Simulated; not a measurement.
# Ti2SnC (P6_3/mmc): reference runs

Aim: a first look at Ti2SnC with PBE, on the cell as given and on a disturbed one.

Everything below comes from runs of the program. Logs are shortened: lines on timing, memory, paths and dates and some standing lists are left out, and cuts for length are marked.

## (1) The crystal as given

Symmetry: P6_3/mmc, No. 194, hexagonal system. Conventional cell: a = 3.170 Å, b = 3.170 Å, c = 13.695 Å, α = 90.00°, β = 90.00°, γ = 120.00°. Sn (site symmetry -6m2) has 6 Ti at 2.95 Å and 6 Sn at 3.17 Å as nearest neighbours. Ti (site symmetry 3m) has 3 C at 2.14 Å as nearest neighbours. Around C (site symmetry -3m) lie 6 Ti at 2.14 Å.

The cell comes from a database or a generator and needn't be the stable form of this composition.

## (2) Single point, PBE

File input.yaml:

```yaml
crystal:
  lattice:
    - [3.170173017, 0.0, 0.0]
    - [-1.5850865085, 2.7454503671, 0.0]
    - [0.0, 0.0, 13.6952021]
  atoms:
    - { symbol: Sn, position: [0.6666666667, 0.3333333333, 0.25] }
    - { symbol: Sn, position: [0.3333333333, 0.6666666667, 0.75] }
    - { symbol: Ti, position: [0.6666666667, 0.3333333333, 0.91865634] }
    - { symbol: Ti, position: [0.6666666667, 0.3333333333, 0.58134366] }
    - { symbol: Ti, position: [0.3333333333, 0.6666666667, 0.41865634] }
    - { symbol: Ti, position: [0.3333333333, 0.6666666667, 0.08134366] }
    - { symbol: C, position: [0.0, 0.0, 0.5] }
    - { symbol: C, position: [0.0, 0.0, 0.0] }
hamiltonian:
  xc: pbe
  pseudopotentials: { kind: paw }
kpoints:
  mp_grid: { grid: [10, 10, 2] }
scf:
  occupations: { method: fermi_dirac, width: 0.05 }
output:
  forces: true
  stress: true
  eigenvalues: true
  write_density: true
  write_potential: true
  elf: true
  volumetric_format: npy
```

Potentials or basis: built-in PAW.

Started as:

```console
> dft run input.yaml --threads 4 --pin off --max-ram 10240MiB --backend cpu --events-out ev --progress --plain --runs-dir out
```

The program printed:

```text
Warning: RAYON_NUM_THREADS=4 ignored (pool sized by the plan → 4); use --threads N
Engine: dft, aarch64-unknown-linux-gnu
Pseudopotentials: kind: paw
Pseudopotential: Sn, paw, valence charge 14, recommended cutoff 420 eV (normal), Sn.paw
Pseudopotential: Ti, paw, valence charge 12, recommended cutoff 420 eV (normal), Ti.paw
Pseudopotential: C, paw, valence charge 4, recommended cutoff 420 eV (normal), C.paw
Functional definition: PBE
  parameter kappa = 0.804
  parameter beta = 0.06672455060314922
  exchange = pbe_x(kappa = kappa, mu = beta*pi^2/3)
  correlation = pbe_c(beta = beta)
Crystal: 8 atoms, lattice volume = 119.197 Å³
Basis set: ecut = 420 eV, 2361 PW (Γ), exchange–correlation on 48×48×192 points (8 copies of the dense FFT grid, shifted against one another)
Bands: 51, of which v1, the nominal top of the filled ones, is band 42 counted from 1 (41 counted from 0)
Symmetry: 24 space group operations
Space group: P63/mmc (ITA 194), of the structure as read, at distance tolerance 4.9e-5 Å
k-points: 28 of 200
Non-local potential: Sn, projectors of the file, l = 0: 2, l = 1: 2, l = 2: 2, l = 3: 2
Non-local potential: Ti, projectors of the file, l = 0: 3, l = 1: 2, l = 2: 3, l = 3: 1
Non-local potential: C, projectors of the file, l = 0: 2, l = 1: 2, l = 2: 1
PAW form: soft (Blöchl's): semilocal exchange-correlation on the pseudo side does not see the compensation charge
PAW one-centre angular grid: Sn, 590 points (default); XC on 64 Gauss nodes
PAW one-centre angular grid: Ti, 590 points (default); XC on 64 Gauss nodes
PAW one-centre angular grid: C, 110 points (default); XC on 64 Gauss nodes
Initial density: superposition of atomic densities (neutral atoms: chi_scale 0, normalization atom), corrected by the library's trained network
Initial wavefunctions: pseudopotential atomic-orbital guess
Functional: x = pbe(κ = 0.804, μ = 0.2195149727645171), c = pbe(β = 0.06672455060314922)
SCF iter   1: F=—  HF=-22554.852181 eV  |F-HF|=—  |Δ(HF+E_count)|=         —  Δρ=3.26e-3  dr2=1.85e-2  ethr=1.77e-3  ⟨swp⟩=7.0  Hψ=5925  notcnv=0  defer=1
preconditioner: auto → Kerker (q_TF=auto, 2.574 Å⁻¹)  [metal: Δε(μ)=0.053 eV  Ē_g=12.329 eV  σ=0.050 eV  W_gap=0.26  n_scr=40 (ndim 8)  ℏωp=24.5 eV  f_vac=0.000  D(μ)=3.99/eV (n_scr^D=28)]
SCF iter   2: F=—  HF=-22554.850198 eV  |F-HF|=—  |Δ(HF+E_count)|=   1.98e-3  Δρ=1.65e-3  dr2=6.57e-3  ethr=2.20e-5  ⟨swp⟩=2.0  Hψ=1816  notcnv=0  defer=6
SCF iter   3: F=—  HF=-22554.849521 eV  |F-HF|=—  |Δ(HF+E_count)|=   6.76e-4  Δρ=4.00e-4  dr2=7.29e-4  ethr=7.82e-6  ⟨swp⟩=2.0  Hψ=1580  notcnv=0  defer=6
SCF iter   4: F=—  HF=-22554.849423 eV  |F-HF|=—  |Δ(HF+E_count)|=   9.80e-5  Δρ=1.50e-4  dr2=8.54e-5  ethr=8.68e-7  ⟨swp⟩=2.0  Hψ=1631  notcnv=0  defer=6
SCF iter   5: F=—  HF=-22554.849401 eV  |F-HF|=—  |Δ(HF+E_count)|=   2.26e-5  Δρ=5.23e-5  dr2=3.77e-6  ethr=1.02e-7  ⟨swp⟩=2.0  Hψ=1762  notcnv=0  defer=6
SCF iter   6: F=—  HF=-22554.849401 eV  |F-HF|=—  |Δ(HF+E_count)|=   1.80e-7  Δρ=1.19e-5  dr2=2.03e-7  ethr=4.49e-9  ⟨swp⟩=2.0  Hψ=1869  notcnv=0  defer=6
SCF iter   7: F=-22554.849401 eV  HF=-22554.849401 eV  |F-HF|=1.09e-8  |Δ(HF+E_count)|=   1.48e-8  Δρ=3.71e-6  dr2=2.07e-8  ethr=1.19e-10  ⟨swp⟩=12.6  Hψ=9327  notcnv=0
SCF 1 converged in 7 iterations: F = -22554.849401 eV  dr2 = 2.07e-8
SCF converged after 7 iterations
Free energy (F): -22554.849401 eV
Harris-Foulkes:  -22554.849401 eV  (|F-HF|=1.09e-8)
Internal energy: -22554.819913 eV  (E = F + TS)
E sigma→0 (E₀):  -22554.834657 eV
Entropy (-TS):   -0.029488 eV (-3.686 meV/atom)
Fermi energy:    14.394897 eV
--- Per-component energies (eV) ---
  E_band       = -613.385739
  E_kinetic    = 1648.377234
  E_local      = -4668.998636  (includes V_loc(G=0)·N_el)
  E_nonlocal   = 17.383010
  E_hartree    = 2303.327449
  E_xc         = -1257.110854
  E_vxc        = -807.659078  (∫ρ·V_xc dr)
  E_paw        = -12662.379982  (= ΣΔE_a)
  E_vpaw       = -1409.139811  (= ΣTr[D̂ρ^β])
  E_aug_tail   = 0.000502  (compensation charges beyond the density's cutoff)
  E_ewald      = -7935.418634
  E_smearing   = -0.029488  (= −TS)
  E_closure    = 0.000000  (closes the sum)
  Σ components = -22554.849401   (vs F -22554.849401, Δ=0.00e0)
--- Forces (eV/Å), atoms counted from 1 ---
  atom   1  Sn     0.00000000    -0.00000000     0.00000000
  atom   2  Sn     0.00000000     0.00000000     0.00000000
  atom   3  Ti     0.00000000    -0.00000000     0.10784443
  atom   4  Ti    -0.00000000    -0.00000000    -0.10784443
  atom   5  Ti    -0.00000000     0.00000000     0.10784443
  atom   6  Ti     0.00000000     0.00000000    -0.10784443
  atom   7  C      0.00000000    -0.00000000     0.00000000
  atom   8  C      0.00000000    -0.00000000     0.00000000
  max |Σ_I F_I| component: 1.39e-17 eV/Å
--- Stress (GPa, compression-positive) ---
        0.734444       0.000000       0.000000
       -0.000000       0.734444       0.000000
        0.000000       0.000000       1.991618
  P = ⅓ Tr σ = 1.1535 GPa (11.535 kbar)
--- Band table (eV; the first three rows and the last of 28) ---
  k-point 0: bands = ["-42.6155", "-42.6155", "-42.5435", "-42.5434", "-19.1358", "-19.1326", "-18.7776", "-18.7741", "-18.7321", "-18.7321", "-18.7320", "-18.7320", "-18.6724", "-18.6724", "-18.6723", "-18.6723", "-7.1926", "-7.1926", "-7.1926", "-7.1926", "-7.0916", "-7.0913", "-6.9565", "-6.9565", "-6.9565", "-6.9565", "2.5793", "3.0219", "3.5139", "4.2357", "8.4110", "9.6263", "10.6162", "11.5394", "11.5394", "11.5632", "11.5632", "11.8853", "14.7033", "14.7033", "14.7131", "14.7131", "14.7146", "14.8932", "15.5677", "15.5677", "15.7045", "15.7045", "16.5124", "16.5124", "16.5306"]
  k-point 1: bands = ["-42.6155", "-42.6155", "-42.5434", "-42.5434", "-19.1342", "-19.1342", "-18.7759", "-18.7759", "-18.7320", "-18.7320", "-18.7320", "-18.7320", "-18.6724", "-18.6724", "-18.6724", "-18.6724", "-7.1926", "-7.1926", "-7.1926", "-7.1926", "-7.0914", "-7.0914", "-6.9565", "-6.9565", "-6.9565", "-6.9565", "2.7376", "2.7376", "3.9288", "3.9288", "8.8906", "8.8906", "11.3761", "11.3761", "11.5513", "11.5513", "11.5513", "11.5513", "14.7084", "14.7084", "14.7084", "14.7084", "14.8139", "14.8139", "15.6343", "15.6343", "15.6343", "15.6343", "16.5218", "16.5218", "16.5218"]
  k-point 2: bands = ["-42.6110", "-42.6110", "-42.5421", "-42.5420", "-19.1279", "-19.1250", "-18.8037", "-18.8011", "-18.7423", "-18.7422", "-18.7357", "-18.7351", "-18.6925", "-18.6923", "-18.6737", "-18.6737", "-7.1980", "-7.1980", "-7.1692", "-7.1692", "-7.0755", "-7.0753", "-6.9700", "-6.9698", "-6.9596", "-6.9596", "2.7532", "3.1444", "3.7145", "4.3529", "8.6265", "9.8046", "10.4315", "11.3209", "11.5726", "11.5931", "11.6815", "11.9627", "14.4539", "14.4985", "14.6417", "14.7851", "14.8133", "14.8873", "15.2195", "15.5182", "15.5218", "15.6928", "16.5573", "16.5713", "16.5977"]
  k-point 27: bands = ["-42.5498", "-42.5498", "-42.5406", "-42.5406", "-19.0317", "-19.0317", "-19.0044", "-19.0044", "-18.9610", "-18.9610", "-18.8069", "-18.8069", "-18.7698", "-18.7698", "-18.7592", "-18.7592", "-7.1226", "-7.1226", "-7.0630", "-7.0630", "-7.0533", "-7.0533", "-7.0367", "-7.0367", "-6.9158", "-6.9158", "4.4198", "4.4198", "8.4864", "8.4864", "10.1204", "10.1204", "10.5933", "10.5933", "10.9187", "10.9187", "11.6021", "11.6021", "12.1112", "12.1112", "12.4931", "12.4931", "14.3070", "14.3070", "14.9750", "14.9750", "16.0941", "16.0941", "16.3268", "16.3268", "16.5226"]
```

rho_z.tsv:

```text
# z_ang	rho[e/angstrom^3]
# format = dft-planar-average/11
# lattice	3.170173017	0.000000000	0.000000000
# lattice	-1.585086508	2.745450367	0.000000000
# lattice	0.000000000	0.000000000	13.695202100
# sites	8
# site	50	1.585086508	0.915150122	3.423800525
# site	50	0.000000000	1.830300245	10.271401575
# site	22	1.585086508	0.915150122	12.581184237
# site	22	1.585086508	0.915150122	7.961618913
# site	22	0.000000000	1.830300245	5.733583187
# site	22	0.000000000	1.830300245	1.114017863
# site	6	0.000000000	0.000000000	6.847601050
# site	6	0.000000000	0.000000000	0.000000000
0.000000	5.498415e-1
0.142658	5.471172e-1
0.285317	5.465362e-1
0.427975	5.856170e-1
0.570633	7.131070e-1
0.713292	9.252173e-1
[... 88 lines left out ...]
13.409885	5.465362e-1
13.552544	5.471172e-1
```

v_z.tsv:

```text
# z_ang	v_es[eV]	v_tot[eV]
# format = dft-planar-average/11
# xc	pbe
# density_cutoff_ev	1680
# datasets	Sn=:simpson_from_first_knot:soft	Ti=:simpson_from_first_knot:soft	C=:simpson_from_first_knot:soft
# lattice	3.170173017	0.000000000	0.000000000
# lattice	-1.585086508	2.745450367	0.000000000
# lattice	0.000000000	0.000000000	13.695202100
# sites	8
# site	50	1.585086508	0.915150122	3.423800525
# site	50	0.000000000	1.830300245	10.271401575
# site	22	1.585086508	0.915150122	12.581184237
# site	22	1.585086508	0.915150122	7.961618913
# site	22	0.000000000	1.830300245	5.733583187
# site	22	0.000000000	1.830300245	1.114017863
# site	6	0.000000000	0.000000000	6.847601050
# site	6	0.000000000	0.000000000	0.000000000
0.000000	4.859694e0	-7.572815e0
0.142658	5.148586e0	-7.265784e0
0.285317	5.620080e0	-6.821931e0
0.427975	5.893080e0	-6.705533e0
0.570633	5.803115e0	-6.980246e0
0.713292	5.173783e0	-7.696841e0
[... 88 lines left out ...]
13.409885	5.620080e0	-6.821931e0
13.552544	5.148586e0	-7.265784e0
```

Wall time 6.3 s (4 threads of Arm Neoverse N1, shared host); peak memory 0.56 GiB.

Results:

```yaml
Free_energy: -22554.8494 eV
Pressure: 1.2 GPa
Largest_force: 0.108 eV/Å
Band_gap_on_the_k_mesh: none (metal or under the smearing width)
```

Forces on the atoms (eV/Å):
```
Sn   0.000  0.000  0.000
Sn   0.000  0.000  0.000
Ti   0.000  0.000  0.108
Ti   0.000  0.000 -0.108
Ti   0.000  0.000  0.108
Ti   0.000  0.000 -0.108
C    0.000  0.000  0.000
C    0.000  0.000  0.000
```

## (3) Single point, PBE (atoms moved at random, drawn with an rms of 0.05 Å)

File input.yaml:

```yaml
crystal:
  lattice:
    - [3.170173017, 0.0, 0.0]
    - [-1.5850865085, 2.7454503671, 0.0]
    - [0.0, 0.0, 13.6952021]
  atoms:
    - { symbol: Sn, position: [0.667538, 0.331772, 0.252562] }
    - { symbol: Sn, position: [0.349002, 0.667435, 0.752549] }
    - { symbol: Ti, position: [0.66915, 0.328258, 0.918114] }
    - { symbol: Ti, position: [0.662553, 0.311309, 0.582069] }
    - { symbol: Ti, position: [0.328144, 0.654867, 0.41879] }
    - { symbol: Ti, position: [0.31967, 0.65631, 0.080357] }
    - { symbol: C, position: [-0.002478, 0.005141, 0.499897] }
    - { symbol: C, position: [-0.003063, 0.00267, 0.001969] }
hamiltonian:
  xc: pbe
  pseudopotentials: { kind: paw }
kpoints:
  mp_grid: { grid: [10, 10, 2] }
scf:
  occupations: { method: fermi_dirac, width: 0.05 }
output:
  forces: true
  stress: true
  eigenvalues: true
```

Potentials or basis: built-in PAW.

Started as:

```console
> dft run input.yaml --threads 4 --pin off --max-ram 10240MiB --backend cpu --events-out ev --progress --plain --runs-dir out
```

The program printed:

```text
Warning: RAYON_NUM_THREADS=4 ignored (pool sized by the plan → 4); use --threads N
[... 7 set-up lines as earlier in the session ...]
[... 57 lines left out ...]
  atom   5  Ti    -0.09732070     0.33338659     0.25624652
  atom   6  Ti     0.17044105     0.30052407     0.36827623
  atom   7  C      0.41978576    -0.82291200     0.09286287
  atom   8  C      0.13106769    -0.41744521    -0.42448563
  max |Σ_I F_I| component: 4.47e-6 eV/Å
--- Stress (GPa, compression-positive) ---
        0.884555      -0.145417       0.218249
       -0.145417       1.011571       0.410665
        0.218249       0.410665       2.275433
  P = ⅓ Tr σ = 1.3905 GPa (13.905 kbar)
--- Band table (eV; the first three rows and the last of 104) ---
  k-point 0: bands = ["-42.6162", "-42.6131", "-42.5408", "-42.5365", "-19.1347", "-19.1293", "-18.7760", "-18.7703", "-18.7383", "-18.7380", "-18.7310", "-18.7236", "-18.6733", "-18.6686", "-18.6664", "-18.6642", "-7.1971", "-7.1969", "-7.1903", "-7.1900", "-7.0965", "-7.0890", "-6.9619", "-6.9603", "-6.9559", "-6.9533", "2.5792", "3.0214", "3.5143", "4.2359", "8.4113", "9.6239", "10.6160", "11.4978", "11.5457", "11.5604", "11.5973", "11.8859", "14.6716", "14.6951", "14.7053", "14.7165", "14.7438", "14.8992", "15.5336", "15.5777", "15.6775", "15.7250", "16.4752", "16.4942", "16.5377"]
  k-point 1: bands = ["-42.6162", "-42.6131", "-42.5408", "-42.5365", "-19.1342", "-19.1298", "-18.7754", "-18.7708", "-18.7383", "-18.7380", "-18.7310", "-18.7236", "-18.6732", "-18.6686", "-18.6664", "-18.6642", "-7.1971", "-7.1969", "-7.1903", "-7.1900", "-7.0965", "-7.0890", "-6.9619", "-6.9602", "-6.9558", "-6.9533", "2.7337", "2.7411", "3.9177", "3.9403", "8.8765", "8.9040", "11.3533", "11.3862", "11.5022", "11.5533", "11.5569", "11.6005", "14.6909", "14.6968", "14.7022", "14.7192", "14.8018", "14.8412", "15.5829", "15.6004", "15.6505", "15.6733", "16.4789", "16.4918", "16.5395"]
  k-point 2: bands = ["-42.6118", "-42.6086", "-42.5393", "-42.5351", "-19.1269", "-19.1217", "-18.8036", "-18.7984", "-18.7443", "-18.7439", "-18.7372", "-18.7302", "-18.6928", "-18.6841", "-18.6704", "-18.6678", "-7.2023", "-7.1957", "-7.1735", "-7.1668", "-7.0806", "-7.0726", "-6.9738", "-6.9691", "-6.9648", "-6.9565", "2.7532", "3.1445", "3.7145", "4.3531", "8.6266", "9.8016", "10.4328", "11.3204", "11.5659", "11.5866", "11.6856", "11.9652", "14.4507", "14.4952", "14.6349", "14.7847", "14.8069", "14.8995", "15.2066", "15.4973", "15.5336", "15.6974", "16.5331", "16.5688", "16.6015"]
  k-point 103: bands = ["-42.5665", "-42.5612", "-42.5285", "-42.5263", "-19.0696", "-19.0685", "-19.0572", "-19.0523", "-18.8351", "-18.8287", "-18.8270", "-18.8264", "-18.7814", "-18.7771", "-18.7039", "-18.6951", "-7.2823", "-7.2758", "-7.0975", "-7.0911", "-6.9932", "-6.9866", "-6.9466", "-6.9394", "-6.9075", "-6.8994", "4.2847", "4.2994", "7.9070", "7.9229", "8.9706", "9.0053", "10.0860", "10.1092", "11.4776", "11.5003", "11.6141", "11.6202", "12.3113", "12.3524", "12.8240", "12.8407", "15.6575", "15.7059", "15.7815", "15.8538", "16.4497", "16.5058", "16.7208", "16.7973", "16.9773"]
```

Run time: 25 s. Hardware: 4 threads of Arm Neoverse N1, shared host; peak memory 0.74 GiB.

Results:

| Item | Value |
| --- | --- |
| Free energy | -22554.7781 eV |
| Pressure | 1.4 GPa |
| Largest force | 0.928 eV/Å |
| Band gap on the k mesh | none (metal or under the smearing width) |

Forces on the atoms (eV/Å):
```
Sn  -0.041 -0.037 -0.360
Sn  -0.084 -0.064 -0.329
Ti  -0.214  0.133  0.447
Ti  -0.284  0.575 -0.051
Ti  -0.097  0.333  0.256
Ti   0.170  0.301  0.368
C    0.420 -0.823  0.093
C    0.131 -0.417 -0.424
```
